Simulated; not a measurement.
# BaF2 with Bi replacing Ba: Gradients around a point defect

Defect: Bi replacing Ba, cell charge +1, 24 atoms; a supercell of BaF2 (fluorite type, Fm-3m) built from a Materials Project structure (computed, not necessarily an observed phase), with all atoms left at the host's positions.

Space group Fm-3m (No. 225); a = 12.4515 Å.

```
site  Wyckoff  site symmetry       x       y       z
  Bi       4a           m-3m  0.0000  0.0000  0.0000
 Ba2      24d           m.mm  0.2500  0.2500  0.0000
 Ba8       4b           m-3m  0.5000  0.5000  0.5000
  F9      32f            .3m  0.1250  0.1250  0.1250
 F12      32f            .3m  0.6250  0.3750  0.3750
```

One atom of each set is listed; the run and its k-mesh use a cell of 24 atoms with edges of 8.80, 8.80, 8.80 Å.

Method: Kohn–Sham DFT, PBE, plane waves and PAW, scalar-relativistic, 420 eV cutoff, Γ-centred 3×3×3 k-points, Fermi–Dirac smearing 0.01 eV, cell charge +1.

V_zz is the principal component of the electric field gradient with the largest magnitude, η = (V_xx − V_yy)/V_zz and C_Q = eQV_zz/h.

Moments used: Q(209Bi) = -516.0 mb; Q(137Ba) = 236.0 mb. A dash for C_Q marks nuclei without such a moment.

Task: List the sites by distance from the defect with their parameters.

Result: The run is not spin-polarised.

```tsv
site	atoms alike	distance (Å)	V_zz (10²¹ V/m²)	η	C_Q (MHz)
Bi	1	0.00	0.00	–	0
F9	8	2.70	6.21	0.00	–
Ba2	6	4.40	-2.78	0.38	-15.8
F12	8	5.16	-0.044	0.00	–
Ba8	1	6.23	0.00	–	0
```

In the pure host every site is cubic and has no gradient, so all of these come from the defect and its images; values under about 0.05 can also be numerical noise.

The impurity has 8 F at 2.70 Å.

The defect repeats with the cell of 24 atoms, so it feels its images. Ba2, F12 and Ba8 lie about as near to a second image as to the first, so V_zz and η there (zeros too) aren't those beside a lone defect. A uniform background compensates the cell's charge. Without spin–orbit coupling the gradients at and beside Bi can be off by some per cent, at some sites by more. The neighbours have not yet relaxed around the defect (largest force 1.3 eV/Å), and relaxing can change the values around it severalfold.

Time and hardware: the run behind this (24 atoms in its input) took 32 s on one thread of Arm Neoverse V1. Command: `dft run input.yaml --threads 1 --pin off --max-ram 3072MiB --backend cpu --events-out ev --progress --plain --runs-dir out`. The machine was shared, and the program was a development build.
